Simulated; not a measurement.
Runs of the program on Ga2O3. The typed cell holds 10 atoms: a = 5.194 Å, b = 5.408 Å, c = 5.506 Å, α = 56.08°, β = 53.68°, γ = 54.68°.

```tsv
level	gap on the mesh (eV)	pressure (GPa)	relaxed volume (Å³/atom)
PBEsol+D4	(b)	0.0	9.57
PBEsol+D3(BJ)-ATM	2.82	0.0	(a)
PBEsol+D3(BJ)	2.85	0.0	9.57
PBEsol	2.70	0.0	9.71
```

Alike in all rows: task relaxation of cell and atoms; potentials or basis built-in PAW; no spin polarisation; cell relaxed from: cell sheared at random, sigma 0.03, atoms nudged by 0.01 Å; k mesh 7 × 7 × 6; cutoff (eV) 420; smearing fermi-dirac 0.05 eV.

Problem. Fill in the values left out.

Solution. (a) 9.59; (b) 2.84.

Caveats: odd divisions of the mesh miss points on the zone boundary, where band edges often lie, so the gap on the mesh can be too wide; the plane-wave basis is chosen anew once the cell has moved, so the energies of steps on either side of that aren't comparable; the PAW data sets come from PBE, with cores solved anew for the run's functional, which leaves a small shift of forces and pressure.

A k mesh can miss the band edges, and the runs leave out spin-orbit coupling on Ga.

Cost: 4 timed runs behind this (inputs of 10 atoms) took 3.6 to 4.6 min of wall time each, on 4 threads of Arm Neoverse V1. Of these: PBEsol+D4 cell relaxation, 4 min; PBEsol cell relaxation, 4 min; PBEsol+D3(BJ) cell relaxation, 4.6 min. This isn't a like-for-like benchmark. The hosts were shared, so the times are rough. The program was a development build.
